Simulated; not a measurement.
# MgTl: the cost of one run

Computed with an electronic-structure code (DFT, scalar-relativistic, functionals as named in each step, unless a step's input says otherwise).

## 1. The starting structure

Symmetry: Pm-3m, No. 221, cubic system. Conventional cell: a = 3.638 Å, b = 3.638 Å, c = 3.638 Å, α = 90.00°, β = 90.00°, γ = 90.00°. Mg (site symmetry m-3m) is surrounded by 8 Tl at 3.15 Å. Tl (site symmetry m-3m) is surrounded by 8 Mg at 3.15 Å.

Coordinates:

```xyz
2
Lattice="3.6378 0.0000 0.0000 0.0000 3.6378 0.0000 0.0000 0.0000 3.6378" Properties=species:S:1:pos:R:3 pbc="T T T"
Mg    0.0000    0.0000    0.0000
Tl    1.8189    1.8189    1.8189
```

Atoms are numbered in the order of the input: Mg1, Tl2.

## 2. LDA, LAPW

Input file input.yaml:

```yaml
crystal:
  lattice:
    - [3.63780262, 0.0, 0.0]
    - [0.0, 3.63780262, 0.0]
    - [0.0, 0.0, 3.63780262]
  atoms:
    - { symbol: Mg, position: [0.0, 0.0, 0.0] }
    - { symbol: Tl, position: [0.5, 0.5, 0.5] }
kpoints:
  mp_grid: { grid: [11, 11, 11] }
  band_path:
    path:
      - [0.0, 0.0, 0.0]
      - [0.0, 0.5, 0.0]
      - [0.5, 0.5, 0.0]
      - [0.0, 0.0, 0.0]
      - [0.5, 0.5, 0.5]
      - [0.0, 0.5, 0.0]
      - [0.5, 0.5, 0.5]
      - [0.5, 0.5, 0.0]
    npoints: 5
scf:
  occupations: { method: fermi_dirac, width: 0.08 }
hamiltonian:
  xc: lda
  pseudopotentials: { kind: all_electron, lapw: { basis_error: 0.001 } }
output:
  forces: true
  stress: true
  eigenvalues: true
```

On the command line:

```bash
$ dft run input.yaml --threads 1 --pin off --max-ram 2048MiB --backend cpu --events-out ev --progress --plain --runs-dir out
```

**Question.** How long does this run take on 1 thread of Intel Xeon 6975P-C (Granite Rapids), shared host?

About 7.3 s.
